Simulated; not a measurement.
Cohesion in the molecular crystal C6H10

Theory: DFT PBE+D3(BJ), scalar-relativistic, plane waves, PAW.

Cutoff 420 eV; k points 4×4×4 on the computed 32-atom cell (Γ-centred); Gaussian smearing, width 0.02 eV; no spin polarisation.

The relaxed primitive cell holds 2 C6H10 (symmetry kept; residual pressure 0.00 GPa). Each molecule is also computed alone in a box with 9 Å or more between images, first as cut from the crystal, then relaxed.

```cif
data_structure
_symmetry_space_group_name_H-M 'P 1'
_symmetry_Int_Tables_number 1
_cell_length_a 6.3573
_cell_length_b 6.4150
_cell_length_c 7.4968
_cell_angle_alpha 79.423
_cell_angle_beta 70.665
_cell_angle_gamma 61.516
_cell_volume 253.45
loop_
_atom_site_label
_atom_site_type_symbol
_atom_site_fract_x
_atom_site_fract_y
_atom_site_fract_z
_atom_site_occupancy
H1 H 0.10838 0.76940 0.21757 1
H2 H 0.89162 0.23060 0.78243 1
H3 H 0.82235 0.62062 0.22336 1
H4 H 0.17765 0.37938 0.77664 1
H5 H 0.07487 0.17751 0.13124 1
H6 H 0.92513 0.82249 0.86876 1
H7 H 0.91161 0.21696 0.37183 1
H8 H 0.08839 0.78304 0.62817 1
H9 H 0.37524 0.89644 0.29560 1
H10 H 0.62476 0.10356 0.70440 1
H11 H 0.27575 0.10272 0.46826 1
H12 H 0.72425 0.89728 0.53174 1
H13 H 0.54591 0.14955 0.05205 1
H14 H 0.45409 0.85045 0.94795 1
H15 H 0.68962 0.04573 0.23668 1
H16 H 0.31038 0.95427 0.76332 1
H17 H 0.55802 0.48509 0.14672 1
H18 H 0.44198 0.51491 0.85328 1
H19 H 0.43892 0.42933 0.38801 1
H20 H 0.56108 0.57067 0.61199 1
C1 C 0.16741 0.57836 0.23293 1
C2 C 0.83259 0.42164 0.76707 1
C3 C 0.00760 0.49603 0.23791 1
C4 C 0.99240 0.50397 0.76209 1
C5 C 0.06706 0.23809 0.26304 1
C6 C 0.93294 0.76191 0.73696 1
C7 C 0.31091 0.08482 0.31673 1
C8 C 0.68909 0.91518 0.68327 1
C9 C 0.51174 0.16319 0.20439 1
C10 C 0.48826 0.83681 0.79561 1
C11 C 0.42845 0.42010 0.24558 1
C12 C 0.57155 0.57990 0.75442 1
```

Task: What is the lattice energy?

Result: -0.551 eV (-53.2 kJ/mol) a molecule against the relaxed free molecules, without zero-point or thermal terms. Free molecules keep the site symmetry that they have in the crystal, and one conformer stands for all of a formula. The molecules are strained by 0.005 eV each in the crystal, which takes 126.7 Å³ a molecule. The gap on the mesh is 4.57 eV in the crystal and 5.01 eV between the free molecule's highest filled and lowest empty level.

The start is a cell measured at 2 K (doi:10.1021/cg0705512), with 126.31 Å³ a molecule; a static calculation leaves out thermal expansion, so the difference isn't the functional's error alone.

Wall time of the runs, where recorded: PBE+D3(BJ) single point (16 atoms), 2.2 s; PBE+D3(BJ) relaxation (16 atoms), 11 s; PBE+D3(BJ) cell relaxation (32 atoms), 24 s. They ran on 8 threads of Arm Neoverse V1. Launch command: `dft run input.yaml --threads 8 --pin off --max-ram 16384MiB --backend cpu --events-out ev --progress --plain --runs-dir out`. Each time covers all that its run computed. The hosts were shared, so the times are rough. The program was a development build.
